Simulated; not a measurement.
Input deck for the program, then the block of the output on the nuclei.

The cell is a Materials Project structure (computed, not necessarily an observed phase), taken as it stands.

```yaml
crystal:
  lattice:
    - [5.84851, 0.0, 0.0]
    - [0.0, 10.027016, 0.0]
    - [0.0, 0.0, 3.533024]
  atoms:
    - { symbol: Ca, position: [0.061417, 0.678509, 0.5] }
    - { symbol: Ca, position: [0.438583, 0.178509, 0.5] }
    - { symbol: Ca, position: [0.561417, 0.821491, 0.5] }
    - { symbol: Ca, position: [0.938583, 0.321491, 0.5] }
    - { symbol: Ce, position: [0.0, 0.0, 0.0] }
    - { symbol: Ce, position: [0.5, 0.5, 0.0] }
    - { symbol: O, position: [0.152502, 0.201653, 0.0] }
    - { symbol: O, position: [0.24032, 0.95927, 0.5] }
    - { symbol: O, position: [0.25968, 0.45927, 0.5] }
    - { symbol: O, position: [0.347498, 0.701653, 0.0] }
    - { symbol: O, position: [0.652502, 0.298347, 0.0] }
    - { symbol: O, position: [0.74032, 0.54073, 0.5] }
    - { symbol: O, position: [0.75968, 0.04073, 0.5] }
    - { symbol: O, position: [0.847498, 0.798347, 0.0] }
kpoints:
  mp_grid: { grid: [4, 2, 6] }
scf:
  occupations: { method: fermi_dirac, width: 0.02 }
hamiltonian:
  xc: pbe
  pseudopotentials: { kind: paw }
output:
  forces: true
  stress: true
  populations: true
  efg:
    quadrupole_moments_barn: { Ca: -0.0408, O: -0.02558 }
    contact_densities: true
```

```sh
dft run input.yaml --threads 1 --pin off --max-ram 2560MiB --backend cpu --events-out ev --progress --plain --runs-dir out
```

Of the output, the block on the nuclei alone is shown; the set-up, the SCF iterations, energies, forces and stress are cut. One atom of each set with nearly equal values is shown.

```
--- PAW observables at the nuclei: V_zz in 10²¹ V/m², potentials from the cell's mean, atoms counted from 1 ---
  atom   1  Ca V_zz =    -1.717444   η = 0.8432   by run symmetry: allowed   C_q = +1.6943 MHz
            electrostatic potential = -2217.616919 V   contact ρ = 41253.116808 e/Å³
  atom   5  Ce V_zz =   +19.442056   η = 0.0422   by run symmetry: allowed
            electrostatic potential = -10131.757964 V   contact ρ = 2443436.882921 e/Å³
  atom   7  O  V_zz =    -1.293354   η = 0.5117   by run symmetry: allowed   C_q = +0.8000 MHz
            electrostatic potential = -625.532145 V   contact ρ = 2157.863494 e/Å³
  atom   8  O  V_zz =    +0.942503   η = 0.4695   by run symmetry: allowed   C_q = -0.5830 MHz
            electrostatic potential = -625.363460 V   contact ρ = 2158.189028 e/Å³
```

Hardware: 1 thread of Arm Neoverse V2 (aarch64; 24 cores open to the job, memory cap 2.5 GiB, no GPU), a shared host with a load of 0.3 a core. Wall time 33 s, CPU time 32 s, peak memory 0.66 GiB.

Without spin–orbit coupling the gradients at and beside Ce can be off by some per cent, at some sites by more.
